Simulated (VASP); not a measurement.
Wanted: the native input for a VASP 6.6.1 run.

```yaml
Task: band structure
Functional: PBEsol
Potentials_or_basis: VASP PAW PBE potentials, release 64 (Sn_d, Sr_sv, O)
Cutoff: 520 eV
k_mesh: 4 × 4 × 4
Occupations: fermi-dirac, width 0.05 eV
Spin: spin-orbit coupling, no magnetisation
Further_INCAR_settings: ALGO = Normal; EDIFF = 1e-06
```

The structure of Sr3SnO lies in POSCAR:

```
Sr3SnO
1.0
    5.1200000000      0.0000000000      0.0000000000
    0.0000000000      5.1200000000      0.0000000000
    0.0000000000      0.0000000000      5.1200000000
Sn Sr O
1 3 1
Direct
    0.0000000000      0.0000000000      0.0000000000
    0.5000000000      0.5000000000      0.0000000000
    0.5000000000      0.0000000000      0.5000000000
    0.0000000000      0.5000000000      0.5000000000
    0.5000000000      0.5000000000      0.5000000000
```

These files were run (other wordings do the same):

INCAR

```
SYSTEM = Sr3SnO
PREC = Accurate
ENCUT = 520
EDIFF = 1E-6
ISMEAR = -1
SIGMA = 0.05
LREAL = .FALSE.
LASPH = .TRUE.
NELM = 100
ALGO = Normal
ISIF = 2
LWAVE = .FALSE.
LCHARG = .FALSE.
LNONCOLLINEAR = .TRUE.
MAGMOM = 0 0 0 0 0 0 0 0 0 0 0 0 0 0 0
LORBIT = 11
LSORBIT = .TRUE.
GGA_COMPAT = .FALSE.
GGA = PS
```

KPOINTS

```
Automatic mesh
0
G
  4 4 4
  0 0 0
```

KPOINTS_OPT

```
path GXMGRX,MR
20
line-mode
reciprocal
 0.0000000000  0.0000000000  0.0000000000  G
 0.0000000000  0.5000000000  0.0000000000  X

 0.0000000000  0.5000000000  0.0000000000  X
 0.5000000000  0.5000000000  0.0000000000  M

 0.5000000000  0.5000000000  0.0000000000  M
 0.0000000000  0.0000000000  0.0000000000  G

 0.0000000000  0.0000000000  0.0000000000  G
 0.5000000000  0.5000000000  0.5000000000  R

 0.5000000000  0.5000000000  0.5000000000  R
 0.0000000000  0.5000000000  0.0000000000  X

 0.5000000000  0.5000000000  0.0000000000  M
 0.5000000000  0.5000000000  0.5000000000  R
```

Potentials or basis: VASP PAW PBE potentials, release 64 (Sn_d, Sr_sv, O).

Launch:

```sh
$ cat potpaw_PBE.64/Sn_d/POTCAR potpaw_PBE.64/Sr_sv/POTCAR potpaw_PBE.64/O/POTCAR > POTCAR
$ mpirun -np 1 vasp_ncl > vasp.out
```

It gave:

The pressure is -0.6 GPa and the valence electrons inside the program's atomic spheres are Sn 12.32; Sr 8.03; O 4.95.

Caveat: the PAW data sets were made with another functional, which shifts forces and pressure a little.

It took 14 min on 1 thread of AMD EPYC 9R45 96-Core Processor (Zen 5), on a shared host, peak memory 0.57 GiB.
